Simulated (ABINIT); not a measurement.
# SnS2 (Berndtite-2T) (P-3m1) in ABINIT: notebook

Aim: see how the results for SnS2 (Berndtite-2T) move with the level of theory and the settings. Levels: PBEsol, LDA. Tasks: single point.

All numbers are computed with ABINIT 10.8.3 (patched build); they aren't measurements. Logs are shortened: lines on timing, memory, paths and dates and some standing lists are left out, and cuts for length are marked. The log counts tension as positive stress, the text compression.

### Step 1. The crystal as given

It takes space group P-3m1 (No. 164, trigonal). The conventional cell has a = 3.639 Å, b = 3.639 Å, c = 5.868 Å, α = 90.00°, β = 90.00°, γ = 120.00°. Sn (site symmetry -3m) is surrounded by 6 S at 2.56 Å. Around S (site symmetry 3m) lie 3 Sn at 2.56 Å.

### Step 2. Single point, PBEsol

run.abi reads:

```
# Pseudopotentials
pp_dirpath "./"
pseudos "Sn.upf, S.upf"

# Structure
acell 3.639 3.639 5.868 Angstrom
rprim
     1.0000000000     0.0000000000     0.0000000000
    -0.5000000000     0.8660254038     0.0000000000
     0.0000000000     0.0000000000     1.0000000000
ntypat 2
znucl 50 16
natom 3
typat 1 2 2
xred
     0.0000000000     0.0000000000     0.0000000000
     0.6666666667     0.3333333333     0.7500000000
     0.3333333333     0.6666666667     0.2500000000

# Plane-wave basis
ecut 870.764360 eV

# k points
kptopt 1
ngkpt 6 6 4
nshiftk 1
shiftk 0.0 0.0 0.0

# Exchange and correlation
ixc -116133

# Bands and occupations
nband 17
occopt 3
tsmear 0.05 eV

# SCF cycle
nstep 100
tolvrs 1.0e-10

# Output
iomode 3
prtwf 0
prteig 0
prtebands 0
enunit 1
prtvol 2
prtden 1
prtvha 1
prtvclmb 1
prtpot 1
prtelf 1
```

Potentials or basis: PseudoDojo NC SR PBEsol v0.4.1 standard.

Command:

```console
abinit run.abi > log 2>&1
```

run.abo:

```text
.Version 10.8.3 of ABINIT
 Symmetries : space group P-3 m 1 (#164); Bravais hP (primitive hexag.)
================================================================================
 Values of the parameters that define the memory need of the present run
     intxc =       0    ionmov =       0      iscf =       7    lmnmax =       6
     lnmax =       6     mgfft =      60  mpssoang =       3    mqgrid =    3001
     natom =       3  nloc_mem =       1    nspden =       1   nspinor =       1
    nsppol =       1      nsym =      12    n1xccc =    2501    ntypat =       2
    occopt =       3   xclevel =       2
       mpw =        3944          nfft =       77760          nkpt =          24
================================================================================
================================================================================

--------------------------------------------------------------------------------
------------- Echo of variables that govern the present computation ------------
--------------------------------------------------------------------------------
 -outvars: echo values of preprocessed input variables --------
            acell      6.8767133722E+00  6.8767133722E+00  1.1088912907E+01 Bohr
              amu      1.18710000E+02  3.20660000E+01
             ecut      3.20000000E+01 Hartree
           enunit           1
              ixc     -116133
         kptrlatt        6    0    0      0    6    0      0    0    4
          kptrlen      4.12602802E+01
            natom           3
            nband          17
            ngfft          36      36      60
             nkpt          24
            nstep         100
             nsym          12
           ntypat           2
           occopt           3
        prtebands           0
           prteig           0
           prtelf           1
           prtpot           1
         prtvclmb           1
           prtvha           1
           prtvol           2
            prtwf           0
            rprim      1.0000000000E+00  0.0000000000E+00  0.0000000000E+00
                      -5.0000000000E-01  8.6602540380E-01  0.0000000000E+00
                       0.0000000000E+00  0.0000000000E+00  1.0000000000E+00
          spgroup         164
           tolvrs      1.00000000E-10
           tsmear      1.83746611E-03 Hartree
            typat      1  2  2
           xangst      0.0000000000E+00  0.0000000000E+00  0.0000000000E+00
                       1.8195000000E+00  1.0504888148E+00  4.4010000000E+00
                      -3.0233691574E-16  2.1009776296E+00  1.4670000000E+00
            xcart      0.0000000000E+00  0.0000000000E+00  0.0000000000E+00
[... 252 lines left out ...]
 kpt#   1, nband= 17, wtk=  0.00694, kpt=  0.0000  0.0000  0.0000 (reduced coord)
 -17.19165  -17.19165  -17.14389  -17.11632  -17.11632  -10.17764   -8.04923   -1.99822
   3.08153    3.08153    3.35345    3.35345    3.74996    5.59484    7.25826    9.08039
   9.08039
 kpt#   2, nband= 17, wtk=  0.04167, kpt=  0.1667  0.0000  0.0000 (reduced coord)
 -17.20936  -17.17508  -17.13345  -17.12499  -17.11478   -9.86262   -7.83696   -1.93630
   1.14962    2.29056    2.29637    3.60289    3.69986    6.58352    8.08722    9.14165
   9.56959
 kpt#   3, nband= 17, wtk=  0.04167, kpt=  0.3333  0.0000  0.0000 (reduced coord)
 -17.25122  -17.15598  -17.14944  -17.09819  -17.09812   -8.99880   -7.45995   -2.50916
  -0.31672    0.95837    1.44946    3.24326    3.51317    5.78249    8.32143    9.86427
   9.91685
 kpt#   4, nband= 17, wtk=  0.02083, kpt=  0.5000  0.0000  0.0000 (reduced coord)
 -17.27362  -17.15811  -17.15368  -17.08310  -17.08216   -8.19953   -7.52109   -3.22456
  -0.73947    0.92911    1.12488    2.64749    3.42854    5.37052    8.09162    9.51184
   9.77568
 kpt#   5, nband= 17, wtk=  0.04167, kpt=  0.1667  0.1667  0.0000 (reduced coord)
[... 64 lines left out ...]
 -17.27372  -17.15807  -17.15371  -17.08292  -17.08212   -8.09495   -7.59185   -3.39600
  -1.20526    1.28979    1.88525    2.96740    3.06609    5.14694    8.31179    9.14993
   9.97541
 kpt#  22, nband= 17, wtk=  0.04167, kpt=  0.1667  0.1667  0.5000 (reduced coord)
 -17.22953  -17.16993  -17.13729  -17.12142  -17.09667   -9.10416   -7.81678   -2.02973
   0.22946    1.05469    1.94560    2.85058    2.95057    6.45798    8.98897   10.00156
  10.08717
 kpt#  23, nband= 17, wtk=  0.08333, kpt=  0.3333  0.1667  0.5000 (reduced coord)
 -17.25017  -17.17216  -17.14448  -17.10243  -17.08269   -8.18616   -7.50774   -3.18447
  -0.81628    0.33183    1.19195    3.08175    3.26097    6.14048    8.86776    9.66815
  10.01562
 kpt#  24, nband= 17, wtk=  0.01389, kpt=  0.3333  0.3333  0.5000 (reduced coord)
 -17.21349  -17.21349  -17.11800  -17.11800  -17.08906   -7.59415   -7.59415   -3.49326
  -0.44349   -0.44349    0.05322    3.37490    3.37490    6.76634    8.98987    8.98987
  10.73012
 Total charge density [el/Bohr^3]
)     Maximum=    1.2664E+00  at reduced coord.    0.9444    0.8889    0.9667
)Next maximum=    1.2664E+00  at reduced coord.    0.9444    0.0556    0.9667
)     Minimum=    1.2811E-04  at reduced coord.    0.0000    0.0000    0.0000
)Next minimum=    1.1176E-03  at reduced coord.    0.3333    0.6667    0.2500
   Integrated=    2.6000E+01

--- !EnergyTerms
iteration_state     : {dtset: 1, }
comment             : Components of total free energy in Hartree
kinetic             :  5.49700500308372E+01
hartree             :  2.82115046444692E+01
xc                  : -2.81611979787384E+01
Ewald energy        : -5.87863436534531E+01
psp_core            :  2.85589085020505E+00
local_psp           : -8.04293764647747E+01
non_local_psp       : -1.93688180767319E+01
internal            : -1.00708290648187E+02
'-kT*entropy'       : -5.79402097280122E-09
total_energy        : -1.00708290653981E+02
total_energy_eV     : -2.74041219515799E+03
band_energy         : -7.05977648448507E+00
...

 Cartesian components of stress tensor (hartree/bohr^3)
  sigma(1 1)= -3.17798246E-05  sigma(3 2)=  0.00000000E+00
  sigma(2 2)= -3.17798248E-05  sigma(3 1)=  0.00000000E+00
  sigma(3 3)= -3.14101785E-05  sigma(2 1)=  0.00000000E+00

-Cartesian components of stress tensor (GPa)         [Pressure=  9.3137E-01 GPa]
- sigma(1 1)= -9.34994721E-01  sigma(3 2)=  0.00000000E+00
- sigma(2 2)= -9.34994727E-01  sigma(3 1)=  0.00000000E+00
- sigma(3 3)= -9.24119356E-01  sigma(2 1)=  0.00000000E+00

== END DATASET(S) ==============================================================
================================================================================

 -outvars: echo values of variables after computation  --------
            acell      6.8767133722E+00  6.8767133722E+00  1.1088912907E+01 Bohr
           etotal     -1.0070829065E+02
            fcart      3.6545590976E-28  3.3156524952E-28 -0.0000000000E+00
                      -1.0441597422E-28 -8.4398427150E-28 -2.6154317025E-03
                      -2.6103993555E-28  5.1241902198E-28  2.6154317025E-03
            rprim      1.0000000000E+00  0.0000000000E+00  0.0000000000E+00
                      -5.0000000000E-01  8.6602540380E-01  0.0000000000E+00
                       0.0000000000E+00  0.0000000000E+00  1.0000000000E+00
           strten     -3.1779824618E-05 -3.1779824843E-05 -3.1410178487E-05
                       0.0000000000E+00  0.0000000000E+00  0.0000000000E+00
           xangst      0.0000000000E+00  0.0000000000E+00  0.0000000000E+00
                       1.8195000000E+00  1.0504888148E+00  4.4010000000E+00
                      -3.0233691574E-16  2.1009776296E+00  1.4670000000E+00
             xred      0.0000000000E+00  0.0000000000E+00  0.0000000000E+00
                       6.6666666667E-01  3.3333333333E-01  7.5000000000E-01
                       3.3333333333E-01  6.6666666667E-01  2.5000000000E-01
 Calculation completed.
```

It took 44 s on 1 thread of Arm Neoverse V2, shared host; peak memory 0.09 GiB.

Results:

```
Free energy                                           : -2740.4122 eV
Pressure                                              : 0.9 GPa
Largest force                                         : 0.134 eV/Å
Band gap on the k mesh                                : 1.35 eV, indirect (least direct gap 1.84 eV)
Valence electrons inside the program's atomic spheres : Sn 10.48; S 3.87
```

Forces in eV/Å, atoms in the order of the input:
```
Sn   0.000  0.000  0.000
S    0.000  0.000 -0.134
S    0.000  0.000  0.134
```

Levels at points of the mesh, in eV from the valence-band top:
| k point | band 11 | band 12 | band 13 | band 14 | band 15 | band 16 |
| --- | --- | --- | --- | --- | --- | --- |
| (0.00, 0.00, 0.00) | -0.40 | -0.40 | 0.00 | 1.84 | 3.51 | 5.33 |
| (0.50, 0.00, 0.00) | -2.63 | -1.10 | -0.32 | 1.62 | 4.34 | 5.76 |
| (0.00, 0.00, 0.50) | -0.76 | -0.25 | -0.25 | 3.04 | 3.59 | 5.06 |
| (0.50, 0.00, 0.50) | -1.86 | -0.78 | -0.68 | 1.40 | 4.56 | 5.40 |

Caveat: spin-orbit coupling is left out, which moves the levels of the heavy elements; this functional lacks dispersion, which binds the layers, so the pressure and a relaxed spacing across them are unreliable.

### Step 3. Single point, LDA

run.abi reads:

```
pp_dirpath "./"
pseudos "Sn.upf, S.upf"

acell 3*1.0 Angstrom
rprim
     3.6390000000     0.0000000000     0.0000000000
    -1.8195000000     3.1514664444     0.0000000000
     0.0000000000     0.0000000000     5.8680000000
ntypat 2
znucl 50 16
natom 3
typat 1 2 2
xred
     0.0000000000     0.0000000000     0.0000000000
     0.6666666667     0.3333333333     0.7500000000
     0.3333333333     0.6666666667     0.2500000000

ecut 870.764360 eV

kptopt 1
ngkpt 6 6 4
nshiftk 1
shiftk 0.0 0.0 0.0

ixc 7

nband 17
occopt 3
tsmear 0.05 eV

nstep 100
tolvrs 1.0e-10

iomode 3
prtwf 0
prteig 0
prtebands 0
enunit 1
prtden 1
prtvha 1
prtvclmb 1
prtpot 1
prtelf 1
```

Potentials or basis: PseudoDojo NC SR LDA v0.4.1 standard.

Command:

```console
abinit run.abi > log 2>&1
```

Wall time 49 s (1 thread of Arm Neoverse V1, shared host); peak memory 0.09 GiB.

It converged, with:

```yaml
Free_energy: -2741.2217 eV
Largest_force: 0.016 eV/Å
Band_gap_on_the_k_mesh: 1.27 eV, indirect (least direct gap 1.71 eV)
Valence_electrons_inside_the_program's_atomic_spheres: Sn 10.50; S 3.87
```

Forces on the atoms (eV/Å):
```
Sn   0.000  0.000  0.000
S    0.000  0.000 -0.016
S    0.000  0.000  0.016
```

Levels at points of the mesh, in eV from the valence-band top:
```
           k point  band 10  band 11  band 12  band 13  band 14  band 15  band 16  band 17
(0.00, 0.00, 0.00)    -0.68    -0.39    -0.39     0.00     1.71     3.45     5.26     5.26
(0.50, 0.00, 0.00)    -2.83    -2.63    -1.12    -0.32     1.55     4.27     5.73     5.95
(0.00, 0.00, 0.50)    -0.77    -0.77    -0.24    -0.24     2.94     3.52     4.99     4.99
(0.50, 0.00, 0.50)    -2.47    -1.86    -0.79    -0.68     1.31     4.49     5.32     6.23
```

Caveat: the cutoff is too short for stress, so the log's stress isn't used; spin-orbit coupling is left out, which moves the levels of the heavy elements. A k mesh can miss the band edges.

### Step 4. Single point, PBEsol

run.abi reads:

```
# Pseudopotentials
pp_dirpath "./"
pseudos "Sn.upf, S.upf"

# Structure
acell 3*1.0
rprim
     6.8767133675     0.0000000000     0.0000000000
    -3.4383566838     5.9554084709     0.0000000000
     0.0000000000     0.0000000000    11.0889128993
ntypat 2
znucl 50 16
natom 3
typat 1 2 2
xcart
     0.0000000000     0.0000000000     0.0000000000
     1.8195000002     1.0504888147     4.4010000000
    -0.0000000002     2.1009776297     1.4670000000 Angstrom

# Plane-wave basis
ecut 32.0

# k points
kptopt 1
ngkpt 6 6 4
nshiftk 1
shiftk 0.0 0.0 0.0

# Exchange and correlation
ixc -116133

# Bands and occupations
nband 17
occopt 3
tsmear 0.05 eV

# SCF cycle
nstep 100
tolvrs 1.0e-10

# Output
iomode 3
prtwf 0
prteig 0
prtebands 0
enunit 1
prtvol 2
prtden 1
prtvha 1
prtvclmb 1
prtpot 1
prtelf 1
```

Potentials or basis: PseudoDojo NC SR PBEsol v0.4.1 standard.

Command:

```console
abinit run.abi > log 2>&1
```

It took 52 s on 1 thread of Arm Neoverse V1, shared host; peak memory 0.1 GiB.

Results (log left out):

| Item | Value |
| --- | --- |
| Free energy | -2740.4122 eV |
| Pressure | 0.9 GPa |
| Largest force | 0.134 eV/Å |
| Band gap on the k mesh | 1.35 eV, indirect (least direct gap 1.84 eV) |
| Valence electrons inside the program's atomic spheres | Sn 10.48; S 3.87 |

Forces in eV/Å, atoms in the order of the input:
```
Sn   0.000  0.000  0.000
S    0.000  0.000 -0.134
S    0.000  0.000  0.134
```

Levels at points of the mesh, in eV from the valence-band top:
| k point | band 11 | band 12 | band 13 | band 14 | band 15 | band 16 |
| --- | --- | --- | --- | --- | --- | --- |
| (0.00, 0.00, 0.00) | -0.40 | -0.40 | 0.00 | 1.84 | 3.51 | 5.33 |
| (0.50, 0.00, 0.00) | -2.63 | -1.10 | -0.32 | 1.62 | 4.34 | 5.76 |
| (0.00, 0.00, 0.50) | -0.76 | -0.25 | -0.25 | 3.04 | 3.59 | 5.06 |
| (0.50, 0.00, 0.50) | -1.86 | -0.78 | -0.68 | 1.40 | 4.56 | 5.40 |

Caveat: spin-orbit coupling is left out, which moves the levels of the heavy elements; this functional lacks dispersion, which binds the layers, so the pressure and a relaxed spacing across them are unreliable.

### Step 5. Single point, PBEsol

Edit run.abi of step 4 so:

```diff
@@ -5,7 +5,7 @@
 # Structure
-acell 3*1.0
+acell 6.8767133675 6.8767133676 11.0889128993
 rprim
-     6.8767133675     0.0000000000     0.0000000000
-    -3.4383566838     5.9554084709     0.0000000000
-     0.0000000000     0.0000000000    11.0889128993
+     1.0000000000     0.0000000000     0.0000000000
+    -0.5000000000     0.8660254038     0.0000000000
+     0.0000000000     0.0000000000     1.0000000000
 ntypat 2
@@ -45,3 +45,2 @@
 prtebands 0
-enunit 1
 prtvol 2
```

Command:

```console
abinit run.abi > log 2>&1
```

Wall time 29 s (1 thread of AMD EPYC 9R45 (Zen 5), shared host); peak memory 0.1 GiB.

Results (log left out):

```
Free energy                                           : -2740.4122 eV
Pressure                                              : 0.9 GPa
Largest force                                         : 0.134 eV/Å
Band gap on the k mesh                                : 1.35 eV, indirect (least direct gap 1.84 eV)
Valence electrons inside the program's atomic spheres : Sn 10.48; S 3.87
```

Forces in eV/Å, atoms in the order of the input:
```
Sn   0.000  0.000  0.000
S    0.000  0.000 -0.134
S    0.000  0.000  0.134
```

Levels at points of the mesh, in eV from the valence-band top:
```
           k point  band 9  band 10  band 11  band 12  band 13  band 14  band 15  band 16  band 17
(0.00, 0.00, 0.00)   -0.67    -0.67    -0.40    -0.40     0.00     1.84     3.51     5.33     5.33
(0.50, 0.00, 0.00)   -4.49    -2.82    -2.63    -1.10    -0.32     1.62     4.34     5.76     6.03
(0.00, 0.00, 0.50)   -2.00    -0.76    -0.76    -0.25    -0.25     3.04     3.59     5.06     5.06
(0.50, 0.00, 0.50)   -4.96    -2.46    -1.86    -0.78    -0.68     1.40     4.56     5.40     6.23
```

Caveat: spin-orbit coupling is left out, which moves the levels of the heavy elements; this functional lacks dispersion, which binds the layers, so the pressure and a relaxed spacing across them are unreliable. A k mesh can miss the band edges.
